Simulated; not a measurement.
Structure: Cd2TeSe (P-4m2) from a database of computed structures, at its r2SCAN minimum. Space group P-4m2 (No. 115), tetragonal; a = 4.496 Å, c = 6.324 Å in the conventional setting, 31.95 Å³ an atom. Cd is surrounded by 2 Se at 2.68 Å and 2 Te at 2.81 Å; Te is surrounded by 4 Cd at 2.81 Å; Se is surrounded by 4 Cd at 2.68 Å.

```
CELL_PARAMETERS angstrom
4.49565 0.00000 0.00000
0.00000 4.49565 0.00000
0.00000 0.00000 6.32411
ATOMIC_POSITIONS crystal
Cd 0.50000 0.00000 0.76782
Cd 0.00000 0.50000 0.23218
Te 0.00000 0.00000 0.50000
Se 0.50000 0.50000 0.00000
```

The questions ask for values computed with a plane-wave code on this geometry. No magnetic order and no zero-point or thermal motion.

Given (6×6×4 mesh): LDA gives a direct gap of 0.20 eV at Γ.

**Question.** Estimate the gap with PBE+SOC on 6×6×4.

**Answer.** The PBE+SOC gap is direct at Γ: 0.24 eV. Spin-orbit coupling itself accounts for -0.22 eV. The gap differs by +0.04 eV from LDA's.

**Question.** How does the gap change from LDA to r2SCAN (6×6×4)?

**Answer.** With r2SCAN the gap is 0.92 eV and direct, at Γ. The gap differs by +0.72 eV from LDA's.

**Question.** Estimate the gap with PBE0 on 4×4×4.

**Answer.** PBE0 gives a direct gap of 1.93 eV at Γ. The gap differs by +1.73 eV from LDA's.

**Question.** Roughly how does the cost of the PBE+SOC run (6×6×4) compare with r2SCAN's (6×6×4)?

**Answer.** About 2.6 times as much (2.1 core-minutes against 50 core-seconds, on 2 threads of Arm Neoverse V1, on a shared host).

**Question.** What are ε∞ and the Born charges with r2SCAN?

**Answer.** The electronic dielectric tensor ε∞ is 7.17 along x and y, 7.16 along z. Born charges, averaged over directions: Cd +2.27, Te -2.09, Se -2.45 e.

**Question.** How do the levels compare, in gap and in cost?

**Answer.** r2SCAN covers 54 % of the step from PBE to HSE06, while HSE06 needs about 7 times r2SCAN's cost (on a coarser mesh). For gaps to 0.1 eV, spin-orbit coupling (up to 0.22 eV here) has to be included. Among these functionals the gap stays direct.

Only the levels marked +SOC include spin-orbit coupling.

The meshes of the hybrids are coarse, so their gaps aren't converged to the digits shown.
